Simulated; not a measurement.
# RbYS$_{2}$: short molecular dynamics at 200 K

Level of theory: DFT PBE, scalar-relativistic, plane waves, PAW. Settings: plane waves to 420 eV, k-mesh 2×2×2 (shifted by 0.5, 0.5, 0.5 steps), Fermi–Dirac smearing 0.02 eV. The mesh is coarse. No spin polarisation.

16 atoms, starting at 1.00 times the perfect crystal's volume (space group R-3m, the cell as given, not relaxed at this level); Langevin thermostat at 200 K (friction 0.05 fs⁻¹), fixed cell; 46 steps of 6 fs. The run is short and not equilibrated. The time step is on the long side.

First frame:

```
Rb Y S
1.0
     4.04440    7.00511    0.00000
     8.08881    0.00000    0.00000
     4.04440    2.33504   -7.60890
Rb Y S
4 4 8
Direct
  0.00000 0.00000 0.00000
  0.00000 0.50000 0.00000
  0.50000 0.00000 0.00000
  0.50000 0.50000 0.00000
  0.50000 0.50000 0.50000
  0.50000 0.00000 0.50000
  0.00000 0.50000 0.50000
  0.00000 0.00000 0.50000
  0.23090 0.23090 0.30730
  0.23090 0.73090 0.30730
  0.73090 0.23090 0.30730
  0.73090 0.73090 0.30730
  0.76910 0.76910 0.69270
  0.76910 0.26910 0.69270
  0.26910 0.76910 0.69270
  0.26910 0.26910 0.69270
```

| Quantity | Value |
| --- | --- |
| Mean temperature over the second half | 206 K |
| Mean pressure over the second half (kinetic part included) | 1.7 GPa |
| Mean potential energy above the perfect crystal (as given, at volume ratio 1; besides heat the difference comes from the crystal's own forces of up to 0.08 eV/Å and pressure of 1.3 GPa; its own run had another smearing, without effect beside its gap) | 24 meV/atom |
| Mean-square drift of Rb from first to last step (mean shift of all atoms removed) | 0.02 Å² |
| Mean-square drift of S from first to last step (mean shift of all atoms removed) | 0.02 Å² |
| Mean-square drift of Y from first to last step (mean shift of all atoms removed) | 0.01 Å² |

Pair distribution functions g(r), second half of the run, up to half the cell's height:

| r (Å) | Rb-S | S-Y |
| --- | --- | --- |
| 2.45 | 0.0 | 0.0 |
| 2.55 | 0.0 | 0.1 |
| 2.65 | 0.0 | 7.2 |
| 2.75 | 0.0 | 17.6 |
| 2.85 | 0.0 | 7.5 |
| 2.95 | 0.0 | 1.3 |
| 3.05 | 0.7 | 0.0 |
| 3.15 | 4.0 | 0.0 |
| 3.25 | 7.7 | 0.0 |

Along the run (potential energy from its first value; pressure with the kinetic part):

```csv
t (fs),T (K),ΔE_pot (meV/atom),P (GPa)
0.0,188,0.0,1.4
6.0,205,1.5,1.6
12.0,193,4.8,1.7
18.0,138,8.9,1.9
24.0,180,12.3,2.0
30.0,173,15.4,2.1
36.0,149,17.3,2.1
42.0,112,18.7,2.1
48.0,113,19.9,2.1
54.0,139,18.8,2.0
60.0,146,16.5,1.8
66.0,233,14.4,1.7
72.0,237,13.3,1.6
78.0,247,12.8,1.5
84.0,234,13.3,1.4
90.0,194,14.9,1.3
96.0,193,17.3,1.3
102.0,207,20.8,1.5
108.0,207,24.4,1.5
114.0,170,26.9,1.6
120.0,172,27.3,1.7
126.0,187,26.2,1.8
132.0,165,24.5,1.8
138.0,165,22.6,1.9
144.0,181,22.0,1.9
150.0,154,22.3,1.9
156.0,177,21.7,1.9
162.0,176,20.9,2.0
168.0,213,20.7,2.0
174.0,200,21.2,1.9
180.0,233,21.6,1.9
186.0,227,21.6,1.8
192.0,244,22.8,1.8
198.0,191,24.2,1.7
204.0,259,24.2,1.6
210.0,256,24.2,1.6
216.0,208,24.3,1.5
222.0,192,24.2,1.5
228.0,194,23.6,1.4
234.0,235,23.7,1.4
240.0,176,24.3,1.3
246.0,234,24.2,1.4
252.0,214,24.9,1.4
258.0,242,26.7,1.4
264.0,196,28.6,1.5
270.0,179,30.3,1.6
276.0,198,31.5,1.7
```

Cost: 1 run of about 10 core-minutes (earlier runs that led there not counted), on Arm Neoverse V1 (shared hosts).